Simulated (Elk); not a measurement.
## Bands of RbBr

```
Rb Br
1.0
     0.00000    3.45595    3.45595
     3.45595    0.00000    3.45595
     3.45595    3.45595    0.00000
Rb Br
1 1
Direct
  0.00000 0.00000 0.00000
  0.50000 0.50000 0.50000
```

Atoms are numbered in the order listed.

The cell is the one relaxed in the Materials Project (mp-22867), not relaxed further here; entries there can be hypothetical.

The calculation used DFT, PBE, all-electron APW+lo, Dirac cores, scalar-relativistic bands in Elk 11.2.3 with local patches.

Sampling and basis: a Γ-centred 7×7×7 k mesh, Fermi–Dirac smearing of 0.0136 eV, R·Kmax = 8 on the mean sphere radius, lmax = 10, no spin polarisation; local orbitals for empty d or f shells were added to the species files; no run of a second program bears this one out, and levels, gaps and moments can depend on Elk's basis and start.

Points in fractions of the reciprocal vectors of this cell: Γ (0, 0, 0), X (0.5, 0, 0.5), U (0.625, 0.25, 0.625), K (0.375, 0.375, 0.75), L (0.5, 0.5, 0.5), W (0.5, 0.25, 0.75). The path joins them by straight lines in the order Γ–X–U–K–Γ–L–W–X; legs that retrace an earlier one aren't tabulated. Energies are in eV from the top of the valence band.

(1) Metal or insulator at this level of theory?

(2) Tabulate bands 10 to 16, counted from the lowest band of the run, along the path.

(3) What is the character of the state at the top of the valence band on the path?

(4) What is the character of the state at the bottom of the conduction band on the path?

## Answers

(1) An insulator or semiconductor: gap 4.32 eV, direct at Γ.

(2) 
```tsv
k (1/Å)	point	band 10	band 11	band 12	band 13	band 14	band 15	band 16
0.00	Γ	-8.53	0.00	0.00	0.00	4.32	7.29	7.29
0.09		-8.52	-0.05	0.00	0.00	4.40	7.23	7.35
0.17		-8.51	-0.17	-0.02	-0.02	4.60	7.06	7.52
0.26		-8.51	-0.32	-0.04	-0.04	4.88	6.82	7.79
0.35		-8.51	-0.46	-0.06	-0.06	5.21	6.57	8.15
0.43		-8.52	-0.56	-0.09	-0.09	5.57	6.33	8.56
0.52		-8.55	-0.60	-0.11	-0.11	5.92	6.12	8.71
0.61		-8.57	-0.59	-0.13	-0.13	5.94	6.27	8.86
0.69		-8.58	-0.55	-0.14	-0.14	5.80	6.60	9.00
0.78		-8.59	-0.50	-0.15	-0.15	5.71	6.87	9.11
0.87		-8.59	-0.47	-0.15	-0.15	5.66	7.03	9.09
0.91	X	-8.59	-0.46	-0.16	-0.16	5.66	7.05	9.09
0.95		-8.59	-0.46	-0.16	-0.16	5.67	7.07	9.06
1.03		-8.58	-0.45	-0.21	-0.17	5.77	7.20	8.87
1.11		-8.57	-0.44	-0.30	-0.20	5.96	7.46	8.58
1.19		-8.56	-0.41	-0.41	-0.23	6.21	7.82	8.26
1.23	U	-8.55	-0.47	-0.40	-0.25	6.36	8.02	8.11
1.27		-8.55	-0.49	-0.39	-0.26	6.42	8.00	8.13
1.36		-8.53	-0.53	-0.37	-0.28	6.60	7.72	8.25
1.44		-8.51	-0.55	-0.35	-0.30	6.86	7.37	8.32
1.53		-8.51	-0.56	-0.34	-0.31	7.00	7.21	8.34
1.62		-8.52	-0.54	-0.36	-0.29	6.72	7.54	8.29
1.70		-8.54	-0.51	-0.38	-0.27	6.50	7.87	8.19
1.79	K	-8.55	-0.47	-0.40	-0.25	6.36	8.02	8.11
1.87		-8.54	-0.59	-0.36	-0.29	6.69	7.78	8.41
1.96		-8.52	-0.68	-0.32	-0.31	6.91	7.50	8.37
2.05		-8.51	-0.73	-0.32	-0.27	6.85	7.28	8.52
2.14		-8.50	-0.73	-0.31	-0.22	6.56	7.11	8.50
2.23		-8.50	-0.68	-0.28	-0.17	6.17	7.01	8.19
2.31		-8.50	-0.58	-0.23	-0.12	5.74	6.98	7.92
2.40		-8.50	-0.45	-0.17	-0.08	5.32	7.00	7.70
2.49		-8.51	-0.30	-0.11	-0.05	4.93	7.07	7.52
2.58		-8.52	-0.15	-0.05	-0.02	4.61	7.17	7.40
2.66		-8.52	-0.04	-0.01	-0.01	4.40	7.26	7.32
2.75	Γ	-8.53	0.00	0.00	0.00	4.32	7.29	7.29
2.83		-8.52	-0.03	-0.01	-0.01	4.39	7.27	7.33
2.92		-8.52	-0.13	-0.04	-0.04	4.59	7.22	7.42
3.00		-8.52	-0.26	-0.08	-0.08	4.89	7.16	7.58
3.08		-8.51	-0.42	-0.13	-0.13	5.26	7.14	7.80
3.17		-8.50	-0.57	-0.19	-0.19	5.66	7.16	8.07
3.25		-8.50	-0.71	-0.24	-0.24	6.06	7.24	8.39
3.33		-8.49	-0.82	-0.28	-0.28	6.40	7.37	8.74
3.41		-8.49	-0.89	-0.31	-0.31	6.64	7.53	9.10
3.50		-8.49	-0.93	-0.33	-0.33	6.76	7.63	9.39
3.54	L	-8.49	-0.94	-0.33	-0.33	6.77	7.65	9.43
3.58		-8.49	-0.93	-0.33	-0.33	6.78	7.64	9.41
3.67		-8.49	-0.90	-0.33	-0.33	6.81	7.60	9.30
3.75		-8.50	-0.84	-0.33	-0.32	6.86	7.52	9.14
3.84		-8.51	-0.75	-0.33	-0.31	6.93	7.41	8.85
3.92		-8.51	-0.66	-0.34	-0.31	6.99	7.29	8.58
4.01		-8.51	-0.57	-0.34	-0.31	7.04	7.18	8.36
4.10		-8.51	-0.50	-0.34	-0.33	7.07	7.10	8.22
4.18	W	-8.51	-0.46	-0.34	-0.34	7.08	7.08	8.18
4.26		-8.52	-0.44	-0.38	-0.29	6.65	7.54	8.01
4.35		-8.53	-0.41	-0.38	-0.25	6.28	7.73	8.02
4.43		-8.56	-0.44	-0.29	-0.21	5.98	7.44	8.47
4.51		-8.58	-0.45	-0.21	-0.17	5.78	7.21	8.84
4.59		-8.59	-0.46	-0.16	-0.16	5.67	7.07	9.06
4.64	X	-8.59	-0.46	-0.16	-0.16	5.66	7.05	9.09
```

(3) Br p 69 % inside the spheres, with 30 % between them (or in higher l).

(4) Br s 8 %, Rb s 8 % inside the spheres, with 84 % between them (or in higher l).

Timing: the Elk run behind this (2 atoms in its input) took 84 s (wall time) on one thread of Arm Neoverse V2. Command: `OMP_NUM_THREADS=1 elk`. The host was shared with other jobs, which can slow a run.
